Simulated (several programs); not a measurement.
**Many methods on one cell: CdBr2 (R-3m)**

A 3-atom cell of CdBr2 started from a crystallographic database, relaxed with r2SCAN+rVV10 in the unnamed code, was computed with several methods. It is trigonal, R-3m (No. 166); conventional cell a = 3.981 Å, c = 18.848 Å, 28.75 Å³ an atom. Cd is surrounded by 6 Br at 2.78 Å; Br is surrounded by 3 Cd at 2.78 Å. No spin polarisation and no zero-point or thermal motion.

```cif
data_structure
_symmetry_space_group_name_H-M 'R-3m:H'
_symmetry_Int_Tables_number 166
_cell_length_a 3.9811
_cell_length_b 3.9811
_cell_length_c 18.8484
_cell_angle_alpha 90.000
_cell_angle_beta 90.000
_cell_angle_gamma 120.000
_cell_volume 258.71
loop_
_atom_site_label
_atom_site_type_symbol
_atom_site_symmetry_multiplicity
_atom_site_Wyckoff_symbol
_atom_site_fract_x
_atom_site_fract_y
_atom_site_fract_z
_atom_site_occupancy
Cd1 Cd 3 a 0.00000 0.00000 0.00000 1
Br1 Br 6 c 0.33333 0.66667 0.91691 1
```

Gaps and times are for a single point on this cell; volume and bulk modulus come from each method's own relaxation or energy curve at fixed shape, which is too stiff where a cell has free coordinates or axes. Times are rough, from shared hosts (Arm Neoverse V2; Intel Xeon 6975P-C; NVIDIA H100 80GB HBM3), and each method has its own mesh and cell size. A double dagger marks a value from a curve with shape and coordinates held. PM6 (MOPAC), PM7 (MOPAC), GFN1-xTB (tblite), GFN2-xTB (tblite) treat a cluster of cells at its zone centre, which samples few k points: where these miss a band edge, the gap comes out too large for that reason alone. Gaps from k meshes are read at a limited set of points (mesh, symmetry points, PBE's band edges), so each method's own least gap may be somewhat smaller. xTB and the PM methods were fitted mostly to molecules, and can miss a solid's gap by electronvolts. Minimal bases can be far off for gaps. Times of the plane-wave ladder aren't listed, since it ran on unlike processors and cards. Curves at held shape can't give the bulk modulus of a layered or molecular crystal, so none is listed. GLLB-SC's gap includes the derivative discontinuity. G0W0 is at finite bands, cutoff and mesh. d marks a direct gap, i an indirect one (no mark: not told apart), a dash a value that wasn't computed or didn't pass its checks.

```
                               method              kind  gap (eV)  own volume (Å³/atom)  bulk modulus (GPa)  atoms computed  processor time
                           PBE-D3(BJ)         semilocal         –                 29.11                   –               3               –
                         r2SCAN+rVV10         semilocal         –                 28.75                   –               3               –
                               PBE-D4         semilocal         –                 29.11                   –               3               –
 light PBE (260 eV and a coarse mesh)  light plane-wave    2.84 i                     –                   –               3           1.1 s
                                  LDA         semilocal    2.49 i                     –                   –               3               –
                    GFN1-xTB (tblite)     tight binding      3.47                28.74‡                   –         cluster               –
                    GFN2-xTB (tblite)     tight binding      4.99                31.20‡                   –         cluster               –
                                  PBE         semilocal    2.81 i                     –                   –               3               –
                          PM6 (MOPAC)    semi-empirical      2.91                     –                   –         cluster               –
                       PBE/SZV (CP2K)       small basis    2.88 i                     –                   –               3               –
               PBE/single zeta (GPAW)       small basis    2.82 i                     –                   –               3               –
                          PM7 (MOPAC)    semi-empirical      7.74                29.38‡                   –         cluster               –
                               r2SCAN         semilocal    3.44 i                     –                   –               3               –
                      PBE/DZVP (CP2K)       small basis    2.82 i                30.86‡                   –               3               –
                              PBE+SOC         semilocal    2.71 i                     –                   –               3               –
                       GLLB-SC (GPAW)   model potential      4.77                     –                   –               3               –
 G0W0@HSE06 (180 eV screening cutoff)         many-body      5.04                     –                   –               3               –
  G0W0@PBE0 (180 eV screening cutoff)         many-body      5.25                     –                   –               3               –
                                HSE06            hybrid    4.01 i                     –                   –               3               –
                                 PBE0            hybrid    4.70 i                     –                   –               3               –
                             DDH-PBE0            hybrid    4.63 i                     –                   –               3               –
                            HSE06+SOC            hybrid    3.89 i                     –                   –               3               –
G0W0@r2SCAN (260 eV screening cutoff)         many-body      4.81                     –                   –               3               –
   G0W0@LDA (140 eV screening cutoff)         many-body      4.21                     –                   –               3               –
   G0W0@PBE (220 eV screening cutoff)         many-body      4.42                     –                   –               3               –
```

Against HSE06 (4.01 eV) and with closed or daggered gaps left aside, the nearest gap at the points sampled is that of HSE06+SOC (-0.12 eV) and the farthest that of PM7 (MOPAC) (+3.73 eV). HSE06 is only a yardstick of convenience: for gaps this wide it usually falls short of measured ones, so a larger value can be the better one.

Only the rows marked +SOC include spin-orbit coupling.
